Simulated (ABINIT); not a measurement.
Input of an ABINIT 10.8.3 (patched build) run:

File run.py:

```python
import json, os
import numpy as np
from ase.units import GPa
from ase.calculators.abinit import Abinit, AbinitProfile
from ase.io import read

atoms = read('PrBi.cif')
atoms.set_initial_magnetic_moments([0.0, 2.0])

profile = AbinitProfile(command='abinit', pp_paths=[os.path.abspath('pseudos')])
params = dict(
    pps='pawxml', xc='PBE',
    ecut=598.6505,
    pawecutdg=1197.301,
    kptopt=1,
    ngkpt=[7, 7, 7],
    nshiftk=1,
    shiftk=[0.0, 0.0, 0.0],
    ixc=11,
    nband=22,
    occopt=3,
    tsmear=0.05,
    nstep=100,
    tolvrs=1e-09,
    prtwf=0,
    prtden=0,
)

atoms.calc = Abinit(profile=profile, directory='run', **params)
energy = atoms.get_potential_energy()
forces = atoms.get_forces()
stress = atoms.get_stress()
print(f'energy {energy:.6f} eV')
print('forces (eV/A)')
print(np.round(forces, 5))
print('stress (GPa, Voigt, tension positive)', np.round(stress / GPa, 4))
json.dump(dict(energy=energy, forces=forces.tolist(), stress=stress.tolist(), cell=atoms.cell.tolist(), frac=atoms.get_scaled_positions(wrap=False).tolist()), open('results.json', 'w'))
```

File PrBi.cif:

```cif
data_PrBi
_cell_length_a 4.55942453
_cell_length_b 4.55942453
_cell_length_c 4.55942453
_cell_angle_alpha 60.00000000
_cell_angle_beta 60.00000000
_cell_angle_gamma 60.00000000
_space_group_name_H-M_alt 'P1'
_space_group_name_Hall 'P 1'
_space_group_IT_number 1
loop_
_space_group_symop_operation_xyz
'x,y,z'
loop_
_atom_site_label
_atom_site_type_symbol
_atom_site_symmetry_multiplicity
_atom_site_Wyckoff_symbol
_atom_site_fract_x
_atom_site_fract_y
_atom_site_fract_z
_atom_site_occupancy
Bi1 Bi 1 a 0.5000000000 0.5000000000 0.5000000000 1
Pr1 Pr 1 a 0.0000000000 0.0000000000 0.0000000000 1
```

Potentials or basis: JTH PAW PBE v2.0.

Run with:

```sh
$ python run.py
```

(1) What does it give for the net moment?

(2) Estimate the site moments.

## Answers

(1) 2.00 μB per cell.

(2) Bi -0.05; Pr +2.03 μB.

Caveat: the magnetic or orbital state may not be the lowest.

Run time: the PBE single point behind this (2 atoms in its input) took 4.6 min of wall time on one thread of Arm Neoverse V1. The host was shared with other jobs, which can slow a run.
